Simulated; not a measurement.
Runs of the program on LiO. The structure is cubic, space group Pm-3m (No. 221). The conventional cell has a = 2.538 Å, b = 2.538 Å, c = 2.538 Å, α = 90.00°, β = 90.00°, γ = 90.00°. O (site symmetry m-3m) has 8 Li at 2.20 Å as nearest neighbours. Li (site symmetry m-3m) has 8 O at 2.20 Å as nearest neighbours. The cell comes from a database or a generator and needn't be the stable form of this composition.

```csv
task,level,cell,cutoff (eV),points for each segment of the path,gap on the mesh (eV),pressure (GPa),relaxed volume (Å³/atom)
relaxation of cell and atoms,HF,relaxed,420,-,none,0.0,7.04
single point,r2SCAN50,as given,500,-,none,-15.8,-
single point,r2SCANh,as given,500,-,none,-10.5,-
single point,PBE0,as given,420,-,none,(a),-
relaxation of cell and atoms,HSEsol,relaxed,420,-,none,0.0,7.00
relaxation of cell and atoms,PBE0,relaxed,420,-,none,0.0,(b)
band structure,HSEsol,as given,420,4,none,-12.8,-
relaxation of cell and atoms,PBEsol0,relaxed,420,-,none,0.0,6.98
single point,PBEsol0,as given,420,-,none,-13.1,-
relaxation of cell and atoms,B3LYP,relaxed,420,-,none,0.0,(c)
single point,HF,as given,420,-,none,-13.4,-
single point,r2SCAN0,as given,500,-,none,-12.5,-
```

Alike in all rows: potentials or basis built-in PAW; no spin polarisation; k mesh 5 × 5 × 5; smearing fermi-dirac 0.05 eV; the mesh is coarse, so values aren't converged.

Q: Estimate the missing entries.

A: (a) -10.4; (b) 7.21; (c) 7.43.

Caveats: all runs use coarse meshes; an odd number of electrons without spin polarisation forces a metal; a magnetic or distorted state may lie lower; the PAW data sets come from PBE, with cores solved anew for the run's functional, which leaves a small shift of forces and pressure; the thresholds are loose for stress (some runs); the plane-wave basis is chosen anew once the cell has moved, so the energies of steps on either side of that aren't comparable (some runs); so large a pressure means that the cell lies far from this level's equilibrium, or that cutoff or potentials fall short (some runs).

A gap of «none» marks a metal or a gap under the smearing width.

Timing: 12 timed runs behind this (inputs of 2 atoms) took 2.9 to 31 s of wall time each (median 14 s), on 2 threads of various AMD EPYC, Arm Neoverse and Intel Xeon processors, plus one NVIDIA H100 GPU for 8 of the runs. Of these: PBEsol0 single point, 2.9 s on 2 threads; r2SCANh single point, 6.9 s on one NVIDIA H100 GPU, with 2 threads; PBE0 single point, 17 s on one NVIDIA H100 GPU, with 2 threads; HSEsol cell relaxation, 31 s on one NVIDIA H100 GPU, with 2 threads. Each time covers all that its run computed. The hosts were shared, so the times are rough. The program was a development build.
